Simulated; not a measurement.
Runs of the program on NbAs. It takes space group I4_1md (No. 109, tetragonal). Conventional cell: a = 3.452 Å, b = 3.452 Å, c = 11.680 Å, α = 90.00°, β = 90.00°, γ = 90.00°. Nb (site symmetry 2mm) has 6 As at 2.60 to 2.63 Å as nearest neighbours. As (site symmetry 2mm) is surrounded by 6 Nb at 2.60 to 2.63 Å.

| task | level | potentials or basis | k mesh | cutoff (eV) | smearing | basis error allowed | mesh quality | gap on the mesh (eV) | pressure (GPa) | V0 of scaled cells (Å³/atom) | B0 (GPa) | largest force (eV/Å) |
| --- | --- | --- | --- | --- | --- | --- | --- | --- | --- | --- | --- | --- |
| band structure | PBE | all-electron LAPW, scalar-relativistic | 11 × 11 × 11 | 247 | fermi-dirac 0.05 eV | 0.002 eV/atom | not flagged | - | 3.3 | - | - | 0.30 |
| band structure | r2SCAN | all-electron LAPW, scalar-relativistic | 11 × 11 × 11 | 247 | fermi-dirac 0.05 eV | 0.002 eV/atom | not flagged | - | 1.9 | - | - | (a) |
| density of states | PBEsol | all-electron PAW datasets made for the crystal | 11 × 11 × 11 | 240 | fermi-dirac 0.05 eV | - | not flagged | none | -2.3 | - | - | 0.29 |
| single point | PBE | all-electron LAPW, scalar-relativistic | 11 × 11 × 11 | 267 | fermi-dirac 0.05 eV | 0.001 eV/atom | not flagged | none | 3.3 | - | - | 0.30 |
| band structure | PBEsol | all-electron LAPW, scalar-relativistic | 11 × 11 × 11 | 247 | fermi-dirac 0.05 eV | 0.002 eV/atom | not flagged | - | -2.3 | - | - | 0.29 |
| equation of state | PBE | all-electron LAPW, scalar-relativistic | 11 × 11 × 11 | - | fermi-dirac 0.05 eV | 0.001 eV/atom | not flagged | - | - | 17.73 | 163 | - |
| single point | PBEsol | all-electron LAPW, scalar-relativistic | 11 × 11 × 11 | 267 | fermi-dirac 0.05 eV | 0.001 eV/atom | not flagged | none | -2.3 | - | - | 0.29 |
| single point | PBEsol | all-electron LAPW, scalar-relativistic | 7 × 7 × 7 | 247 | fermi-dirac 0.03 eV | 0.002 eV/atom | coarse | none | -2.3 | - | - | 0.30 |
| equation of state | PBEsol | all-electron LAPW, scalar-relativistic | 11 × 11 × 11 | - | fermi-dirac 0.05 eV | 0.001 eV/atom | not flagged | - | - | 17.16 | 179 | - |
| equation of state | r2SCAN | all-electron LAPW, scalar-relativistic | 11 × 11 × 11 | - | fermi-dirac 0.05 eV | 0.002 eV/atom | not flagged | - | - | 17.58 | 173 | - |
| equation of state | PBEsol | all-electron LAPW, scalar-relativistic | 11 × 11 × 11 | - | fermi-dirac 0.05 eV | 0.002 eV/atom | not flagged | - | - | 17.16 | 179 | - |
| band structure | LDA | all-electron LAPW, scalar-relativistic | 11 × 11 × 11 | 246 | fermi-dirac 0.05 eV | 0.002 eV/atom | not flagged | - | -5.5 | - | - | (b) |

Alike in all rows: no spin polarisation; cell as given.

Fill in the values left out.

(a) 0.28; (b) 0.27.

Caveats: some runs use coarse meshes; the cell was scaled at fixed shape and fractional positions, which overstates the stiffness of a crystal with free parameters, most of all of layers and chains (some runs); the program warned that the printed levels may be off, so bands, gaps and densities of states are rough (some runs); the k mesh is thin for a metal, which can move the energy by tens of meV per atom (some runs).

A k mesh can miss the band edges, and the runs leave out spin-orbit coupling on As, Nb.

A gap of «none» marks a metal or a gap under the smearing width.

Not every run made on this cell is shown here.

Cost: 12 timed runs behind this (inputs of 4 atoms) took 46 s to 19 min of wall time each (median 3.3 min), on 2 threads of various AMD EPYC, Arm Neoverse and Intel Xeon processors. Of these: PBEsol single point (2 runs), 46 to 68 s each; LDA band structure, 2.9 min; PBE band structure, 3.3 min; r2SCAN band structure, 3.8 min; PBEsol equation of state (2 runs), 7.6 to 16 min each; PBE equation of state, 19 min. Each time covers all that its run computed. The hosts were shared, so the times are rough. The program was a development build.
